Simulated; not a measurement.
VS2 (P-3m1); total moment held at 0.14 μB.

```
V S
1.0
     3.26967    0.00000    0.00000
    -1.63483    2.83161    0.00000
     0.00000    0.00000    5.93307
V S
1 2
Direct
  0.00000 0.00000 0.00000
  0.66667 0.33333 0.76062
  0.33333 0.66667 0.23938
```

Geometry: a structure from the Materials Project; nothing is relaxed.

Functional, mesh and filling: PBE, 9×9×5 k mesh, Fermi–Dirac smearing of 0.05 eV. PAW means the program on its default frozen-core files. Site moments are integrated in spheres about the atoms. Start moments (μB): V1 0.14.

The self-consistent cycle went as follows.

```csv
iteration,Harris–Foulkes energy less the last (meV),density residual (eV),M (μB),∫|m| (μB)
1,-719.878,3.2e+00,0.1400,0.1541
2,-441.093,1.7e+00,0.1400,0.1566
3,-246.091,2.8e+00,0.1400,0.1790
4,-4.638,7.2e-02,0.1400,0.1787
5,-1.598,5.3e-02,0.1400,0.1848
6,0.817,2.7e-03,0.1400,0.1866
7,0.054,9.6e-05,0.1400,0.1865
8,0.007,7.5e-06,0.1400,0.1863
9,0.001,6.4e-07,0.1400,0.1862
10,0.000,6.2e-08,0.1400,0.1861
11,0.000,4.2e-09,0.1400,0.1861
```

Site moments (μB): V1 0.13, S2 -0.01, S3 -0.01. Cell moment 0.14 μB.

The runs typed with the search for lower states off end where their start leads. None of this fixes the real material's magnetic order: only patterns that fit the cell were computed, without spin fluctuations and on one mesh and smearing, with a functional that can overstate moments.

Timing: the run behind this (3 atoms in its input) needed 3.5 s of wall time on 2 threads of Arm Neoverse V2, with a peak memory of 0.37 GiB. Launch command: `dft run input.yaml --threads 2 --pin off --max-ram 6144MiB --backend cpu --events-out ev --progress --plain --runs-dir out`. The host was shared, and the program was a development build.
